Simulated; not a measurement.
Computed with DFT, PBE, PAW with the program's default frozen-core files, scalar-relativistic.

Each compound is held at the geometry listed; prototypes and MP cells needn't be known phases (conventional cell, sites, settings):

MgSe: F-43m, a = 6.00 Å, b = 6.00 Å, c = 6.00 Å, α = 90.00°, β = 90.00°, γ = 90.00°; Mg 4a (0.000 0.000 0.000), Se 4d (0.250 0.250 0.750); zincblende type, relaxed by us; 10×10×10 k mesh, smearing 0.03 eV, no spin
NaScSe2: R-3m, a = 3.92 Å, b = 3.92 Å, c = 20.71 Å, α = 90.00°, β = 90.00°, γ = 120.00°; Na 3a (0.000 0.000 0.000), Sc 3b (0.333 0.667 0.167), Se 6c (0.000 0.000 0.240); COD 7062019, reported; 7×7×7 k mesh, smearing 0.02 eV, no spin
CrSe: F-43m, a = 5.81 Å, b = 5.81 Å, c = 5.81 Å, α = 90.00°, β = 90.00°, γ = 90.00°; Cr 4a (0.000 0.000 0.000), Se 4d (0.250 0.250 0.750); zincblende type, relaxed by us; 10×10×10 k mesh, smearing 0.08 eV, cell moment 4.0 μB from parallel starts
KCrSe2: R-3m, a = 3.80 Å, b = 3.80 Å, c = 22.18 Å, α = 90.00°, β = 90.00°, γ = 120.00°; K 3a (0.000 0.000 0.000), Cr 3b (0.667 0.333 0.833), Se 6c (0.000 0.000 0.773); COD 4004049, reported; 13×13×13 k mesh, smearing 0.03 eV, cell moment 3.0 μB from parallel starts
AgAsSe2: R-3m, a = 3.92 Å, b = 3.92 Å, c = 20.38 Å, α = 90.00°, β = 90.00°, γ = 120.00°; Ag 3b (0.667 0.333 0.833), As 3a (0.000 0.000 0.000), Se 6c (0.333 0.667 0.927); COD 1509200, reported; 8×8×8 k mesh, smearing 0.01 eV, no spin
MnSe: F-43m, a = 5.93 Å, b = 5.93 Å, c = 5.93 Å, α = 90.00°, β = 90.00°, γ = 90.00°; Mn 4a (0.000 0.000 0.000), Se 4d (0.250 0.250 0.750); zincblende type, relaxed by us; 11×11×11 k mesh, smearing 0.05 eV, cell moment 5.0 μB from parallel starts

Semilocal functionals give too small gaps and can close them; gaps under 0.4 eV may also close off the mesh.

Task: Order by the Bader charge on Se, lowest value first.
A. AgAsSe2 (R-3m)
B. MgSe (F-43m)
C. CrSe (F-43m)
D. MnSe (F-43m)
E. NaScSe2 (R-3m)
F. KCrSe2 (R-3m)

Result: B (-1.60 e), E (-1.29 e), D (-1.05 e), C (-0.99 e), F (-0.95 e), A (-0.47 e).

Time and hardware: 6 timed runs behind this (inputs of 2 to 4 atoms) took 19 s to 2.4 min of wall time each (median 39 s), on one thread of Arm Neoverse V1 or Arm Neoverse V2 (where recorded). Some hosts were shared with other jobs. The program was a development build.
